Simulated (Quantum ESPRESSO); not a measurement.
SnSe:

```
Sn Se
1.0
     0.00000    3.01000    3.01000
     3.01000    0.00000    3.01000
     3.01000    3.01000    0.00000
Sn Se
1 1
Cartesian
  0.0000 0.0000 0.0000
  3.0100 3.0100 3.0100
```

Measurements of this composition are mostly on another form, of space group No. 62.

| Item | Value |
| --- | --- |
| Program | Quantum ESPRESSO 7.5 |
| Task | single point |
| Functional | PBE |
| Potentials or basis | SSSP 1.3 efficiency PBE |
| Cutoff | 816 eV |
| Density cutoff | 6531 eV |
| k mesh | 8 × 8 × 8 |
| Occupations | fermi-dirac, width 0.05 eV |
| Spin | no spin polarisation |

On this cell: pressure 0.9 GPa; largest force zero by symmetry; band gap on the k mesh 0.58 eV, direct.

The same run follows on a disturbed copy (atoms moved at random, drawn with an rms of 0.05 Å):

```
Sn Se
1.0
     0.00000    3.01000    3.01000
     3.01000    0.00000    3.01000
     3.01000    3.01000    0.00000
Sn Se
1 1
Direct
  0.98160 0.00231 0.00640
  0.49638 0.50511 0.50362
```

Question: What does the disturbed cell give?

Answer: The energy moves by +0.1 meV/atom; pressure 1.0 GPa; largest force 0.010 eV/Å; band gap on the k mesh 0.57 eV, direct.

Forces on the atoms (eV/Å):
```
Sn   0.000  0.005  0.008
Se   0.000 -0.005 -0.008
```

Caveats: spin-orbit coupling is left out, which moves the levels of the heavy elements.

A k mesh can miss the band edges.

Timing: of two timed runs behind this (PBE single point; inputs of 2 atoms), the shorter took 28 s of wall time and the longer 2.9 min, on one thread of Arm Neoverse V2. Launch command: `OMP_NUM_THREADS=1 pw.x -in pw.in > pw.out`. The hosts were shared with other jobs.
